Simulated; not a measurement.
Relativity in SbAs

```
CELL_PARAMETERS angstrom
2.01275 1.16206 3.61233
-2.01275 1.16206 3.61233
0.00000 -2.32412 3.61233
ATOMIC_POSITIONS crystal
Sb 0.50000 0.50000 0.50000
As 0.00000 0.00000 0.00000
```

Atoms are numbered in the order listed.

The cell is COD entry 9001315, as deposited and not checked against the literature; nothing was relaxed.

One fixed cell is solved with PBE by LAPW (all electrons) under different relativistic treatments. Pressure is positive in compression.

Sampling and basis: a Γ-centred 11×11×11 k mesh, Fermi–Dirac smearing of 0.05 eV, basis error target 1 meV/atom, no spin polarisation.

| setting | P (GPa) | lowest level at Γ above −25 eV, from the valence-band top or, without a gap, the Fermi level (eV) |
| --- | --- | --- |
| scalar-relativistic | -1.06 | -13.34 |
| non-relativistic | -1.09 | ? |
| with spin–orbit coupling | ? | -13.32 |

Q: What belongs in the row "with spin–orbit coupling", column "P (GPa)"?

A: -1.00.

Q: Fill in "lowest level at Γ above −25 eV, from the valence-band top or, without a gap, the Fermi level (eV)" for the row "non-relativistic".

A: -13.02.

Time and hardware: 3 timed runs behind this (inputs of 2 atoms) took 20 s to 3 min of wall time each, on one thread of Intel Xeon 6975P-C (Granite Rapids) or Intel Xeon Platinum 8488C (Sapphire Rapids). The hosts were shared, and the program was a development build.
